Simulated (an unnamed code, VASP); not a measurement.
# Two plane-wave programs on MgTe

```xyz
2
Lattice="0.0000 3.1108 3.2320 3.3532 0.0000 3.2320 3.3532 3.1108 0.0000" Properties=species:S:1:pos:R:3 pbc="T T T"
Mg    0.0000    0.0000    0.0000
Te    5.0298    4.6662    4.8480
```

Change from the starting cell: strain +0.0375 x Voigt [1, -1, 0, 0, 0, 0], atoms carried along.

Alike in both runs: task single point; functional LDA; k mesh 8 × 8 × 8; occupations gaussian, width 0.05 eV; no spin polarisation.

|  | VASP | unnamed code |
| --- | --- | --- |
| version | VASP 6.6.1 | unnamed code |
| potentials or method | VASP PAW LDA potentials, release 64 (Mg, Te) | scalar-relativistic, plane waves, PAW |
| plane-wave cutoff (eV) | 520 | 420 |
| valence electrons in the cell | 8 | 26 |

The unnamed code gave:

```
gap on the k mesh at the Fermi level (eV)       : 2.07
least direct gap on the mesh (eV)               : 2.07
pressure (GPa)                                  : -1.6
largest component of the traceless stress (GPa) : 0.66
```

Q: What did VASP give for the same quantities?

A: gap on the k mesh at the Fermi level (eV): 2.09; least direct gap on the mesh (eV): 2.09; pressure (GPa): -1.6; largest component of the traceless stress (GPa): 0.65.

The two sets of potentials don't hold the same shells in valence.

Caveats: spin-orbit coupling is left out, which moves the levels of the heavy elements. A k mesh can miss the band edges.
